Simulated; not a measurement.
SiGe (F-43m) from a database structure at its r2SCAN geometry, run at 2 levels of theory. No spin polarisation and no zero-point or thermal motion.

The DDH-PBE0 input:
```yaml
crystal:
  lattice:
    - [0.0, 2.7723359476, 2.7723359476]
    - [2.7723359476, 0.0, 2.7723359476]
    - [2.7723359476, 2.7723359476, 0.0]
  atoms:
    - { symbol: Si, position: [0.0, 0.0, 0.0] }
    - { symbol: Ge, position: [0.75, 0.75, 0.75] }
  host: atoms
kpoints:
  mp_grid: { grid: [6, 6, 6] }
  band_path:
    path:
      - [0.0, 0.0, 0.0]
      - [-0.5, -0.5, 0.0]
      - [-0.375, -0.375, 0.25]
      - [-0.375, 0.0, 0.375]
      - [0.0, 0.0, 0.5]
      - [-0.5, -0.25, 0.25]
      - [0.0, 0.419271, 0.419271]
    npoints: 1
hamiltonian:
  xc:
    exchange: pbe
    correlation: pbe
    exx: { coeff: inverse_dielectric }
scf:
  occupations: { method: fixed }
  n_extra_bands: 4
output:
  forces: true
  stress: true
  eigenvalues: true
```

Main results, then, where recorded, the levels near the gap in eV from the Fermi energy (columns number the bands from 0), one row a point of the path (Γ, X, U, K, L, W, Γ–X (0.84)):
```
Crystal: 2 atoms, lattice volume = 42.615 Å³
Symmetry: 24 space group operations
Space group: F-43m (ITA 216)
```
```
ε∞ on k-mesh 4×4×4 of a primitive cell: xx 14.6410, yy 14.6410, zz 14.6410; 3/Tr ε∞, of that cell with its empty space = 0.06830116517348411
Basis set: ecut = 420 eV, 869 PW (Γ)
k-points: 16 of 216 (time reversal used)
hybrid outer 1: dexx = +1.973e-4 eV, tail = 5.16e-7 eV
hybrid outer 2: dexx = +3.234e-9 eV, tail = 1.07e-9 eV, Δε = 4.52e-4 eV
hybrid SCF converged: 2 outer / 7 inner (+2 warm-up)
Free energy (F): -4931.114738 eV
Fermi energy:    7.319933 eV
--- Stress (GPa, compression-positive) ---
        1.690523       0.000000       0.000000
        0.000000       1.690523       0.000000
        0.000000       0.000000       1.690523
  P = ⅓ Tr σ = 1.6905 GPa (16.905 kbar)
```
```tsv
band_5	band_6	band_7	band_8	band_9	band_10	band_11
-12.794	0.000	0.000	0.000	2.047	2.894	2.894
-9.041	-8.221	-3.077	-3.077	0.928	1.227	10.182
-9.243	-7.863	-4.468	-2.626	1.533	4.548	7.843
-9.243	-7.863	-4.468	-2.626	1.533	4.548	7.843
-10.547	-7.475	-1.357	-1.357	1.218	3.921	3.921
-8.939	-8.050	-4.049	-3.975	4.808	4.851	4.957
-9.878	-7.240	-2.965	-2.965	0.871	1.583	9.284
```

The DDH-PBE0 gap is indirect, 0.87 eV (Γ to Γ–X (0.84 of the way from Γ)), below the direct gap of 2.05 eV at Γ.

Task: Another run on the same cell gave
```
Basis set: ecut = 420 eV, 869 PW (Γ)
k-points: 16 of 216 (time reversal used)
hybrid outer 1: dexx = +5.071e-1 eV, tail = 6.37e-3 eV
hybrid outer 2: dexx = +2.263e-4 eV, tail = 3.26e-5 eV, Δε = 2.47e-2 eV
hybrid outer 3: dexx = +2.392e-6 eV, tail = 1.23e-7 eV, Δε = 1.93e-3 eV
hybrid outer 4: dexx = +5.863e-9 eV, tail = 2.84e-9 eV, Δε = 1.56e-4 eV, ΔF = 5.55e-17 eV/Å
hybrid SCF converged: 4 outer / 18 inner (+4 warm-up)
Free energy (F): -4880.112191 eV
Fermi energy:    5.839431 eV
--- Stress (GPa, compression-positive) ---
        3.843010       0.000000       0.000000
        0.000000       3.843010       0.000000
        0.000000       0.000000       3.843010
  P = ⅓ Tr σ = 3.8430 GPa (38.430 kbar)
```
```tsv
band_5	band_6	band_7	band_8	band_9	band_10	band_11
-17.503	0.000	0.000	0.000	8.716	8.716	8.716
-12.040	-11.310	-4.042	-4.042	6.270	6.443	18.269
-12.421	-10.709	-5.775	-3.419	6.951	10.629	15.167
-12.421	-10.709	-5.775	-3.419	6.951	10.629	15.167
-14.351	-10.077	-1.745	-1.745	6.951	9.895	9.895
-11.878	-11.079	-5.209	-5.102	10.679	10.841	11.636
-13.387	-9.740	-3.883	-3.883	6.122	6.965	16.892
```
Which level of theory gave it?

Result: It is Hartree-Fock, judged by the exchange loop and the size of the gap (a near hybrid could fit too), on 6×6×6; the blocks that differ from the first input, but for the band path:
```yaml
hamiltonian:
  xc: hf
```
(crystal.host left out)
Hartree-Fock gives an indirect gap of 6.12 eV, from Γ to Γ–X (0.84 of the way from Γ); the least direct gap is 8.63 eV at Γ–L (0.33 of the way from Γ). At this geometry Hartree-Fock finds +3.8 GPa, compression counted positive: its own equilibrium volume is larger. (The program warns that its thresholds are loose for a hybrid's stress.)

Totals of different functionals can't be compared.

The runs are scalar-relativistic, without spin-orbit coupling.

The meshes of the hybrids are coarse, so their gaps aren't converged to the digits shown.

Run times: 6 timed runs behind this (inputs of 2 atoms) took 2.9 s to 1.8 min of wall time each (median 18 s), on 2 threads of Arm Neoverse N1. Among them: PBE band structure, 2.9 s; PBE relaxation, 6.1 s; r2SCAN relaxation, 12 s. Launch command: `dft run input.yaml --threads 2 --pin off --max-ram 2211MiB --backend cpu --events-out ev --progress --plain --runs-dir out`. The times give a sense of scale, and aren't a controlled comparison. The machines were shared, so the times are rough. The program was a development build.
